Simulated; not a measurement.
# Deforming TaC

```
Ta C
1.0
     0.00000    2.23390    2.23390
     2.23390    0.00000    2.23390
     2.23390    2.23390    0.00000
Ta C
1 1
Direct
  0.00000 0.00000 0.00000
  0.50000 0.50000 0.50000
```

Atoms are numbered in the order listed.

Structure from Materials Project entry mp-1086 (possibly hypothetical), not relaxed further.

Spin polarisation is left out, and whether a magnetic state lies lower isn't shown here.

Spin–orbit coupling is left out, though it moves levels of the heavy atoms by tenths of an eV or more.

These are results of an electronic-structure code, DFT, r2SCAN, all-electron PAW with datasets made for the crystal, scalar-relativistic, not measurements.

Sampling and basis: a Γ-centred 13×13×13 k mesh, Fermi–Dirac smearing of 0.05 eV, cutoff 460 eV (chosen by the program for this cell), no spin polarisation.

The unchanged cell is at -1.38 GPa.

In a metal, stresses and small energies carry noise from the k mesh.

x, y and z are the Cartesian axes of the cell as listed; fractional coordinates follow a strain, and an engineering shear is twice the off-diagonal strain component.

Q: With this change (xy engineering shear strain of +2 %), what becomes of the energy and stress?

A: Energy change +3 meV/atom; stress change (xx, yy, zz, yz, xz, xy) 0.11, 0.11, -0.06, 0.00, 0.00, -3.97 GPa, compression positive.

Q: With this change (equal xy, yz and zx engineering shear strains of +2 %), what becomes of the energy and stress?

A: Energy change +8 meV/atom; stress change (xx, yy, zz, yz, xz, xy) 0.16, 0.16, 0.16, -4.02, -4.02, -4.02 GPa, compression positive.

Q: With this change (atom 2 (C) moved by (0.0212, 0.0212, 0.0000) Å), what becomes of the energy and stress and forces?

A: Energy change +3 meV/atom; stress change (xx, yy, zz, yz, xz, xy) 0.21, 0.21, -0.02, 0.00, 0.00, 0.00 GPa, compression positive; change of the force on C2 (-0.253, -0.253, 0.000) eV/Å.

Q: What force constant does this one finite step give for C2 along its displacement (all its periodic images move with it)?

A: k = −ΔF·u/|u|² = 11.94 eV/Å², so the force pulls the atom back.

Run times: 4 timed runs behind this (inputs of 2 atoms) took 39 s to 2.1 min of wall time each, on one thread (processor not recorded). Launch command of the longest: `dft run input.yaml --threads 1 --pin off --max-ram 2048MiB --backend cpu --events-out ev --progress --plain --runs-dir out`. The program was a development build.
